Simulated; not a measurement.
**Calculated electric field gradients for Ta₃N₅**

The cell is a refined structure from the COD, ions relaxed with PBE at fixed cell.

Space group Cmcm (No. 63); a = 3.8862, b = 10.2118, c = 10.2624 Å.

```csv
site,Wyckoff,site symmetry,x,y,z
Ta1,4c,m2m,0.5000,0.6983,0.2500
Ta3,8f,m..,0.5000,0.6337,0.5597
N7,4c,m2m,0.5000,0.2637,0.2500
N9,8f,m..,0.5000,0.5470,0.1200
N13,8f,m..,0.5000,0.8095,0.0734
```

One atom of each set is listed; the run and its k-mesh use a cell of 16 atoms with edges of 5.46, 5.46, 10.26 Å.

All values are calculated (DFT, PBE, plane waves and PAW, scalar-relativistic, 420 eV cutoff, Γ-centred 8×8×3 k-points, Fermi–Dirac smearing 0.02 eV), not measured.

Conventions: |V_zz| ≥ |V_yy| ≥ |V_xx|, η = (V_xx − V_yy)/V_zz, C_Q = eQV_zz/h.

¹⁸¹Ta: I = 7/2, Q = 3170 mb; N-14: I = 1, Q = 20.44 mb. Q values from Pyykkö, Mol. Phys. 116, 1328 (2018).

Question: What field gradients does the calculation give at each kind of site?

Answer: 

```
site  atoms          first shell  V_xx, V_yy, V_zz (10²¹ V/m²)     η  C_Q (MHz)
 Ta1      2   6 N at 2.04–2.14 Å             4.74, 4.77, -9.51  0.00       -729
 Ta3      4   6 N at 1.95–2.26 Å           -2.10, -8.34, 10.44  0.60        800
  N7      2  4 Ta at 2.05–2.22 Å            -0.35, -0.45, 0.81  0.13      0.399
  N9      4  3 Ta at 1.95–2.05 Å             0.26, 2.15, -2.41  0.79      -1.19
 N13      4  4 Ta at 2.03–2.26 Å            -0.33, -0.36, 0.69  0.04      0.339
```

At this cell the PBE pressure is 5 GPa, so with PBE the cell would grow if it were relaxed. Without spin–orbit coupling the gradients at and beside Ta can be off by some per cent, at some sites by more. With these PAW files V_zz is typically within 2 to 3 % of all-electron values, but misses above 10 % occur on Ta.

The run behind this (16 atoms in its input) needed 38 s (wall time) on 4 threads of Arm Neoverse V2, with a peak memory of 1 GiB. Command: `dft run input.yaml --threads 4 --pin off --max-ram 8192MiB --backend cpu --events-out ev --progress --plain --runs-dir out`. The host was shared, and the program was a development build.
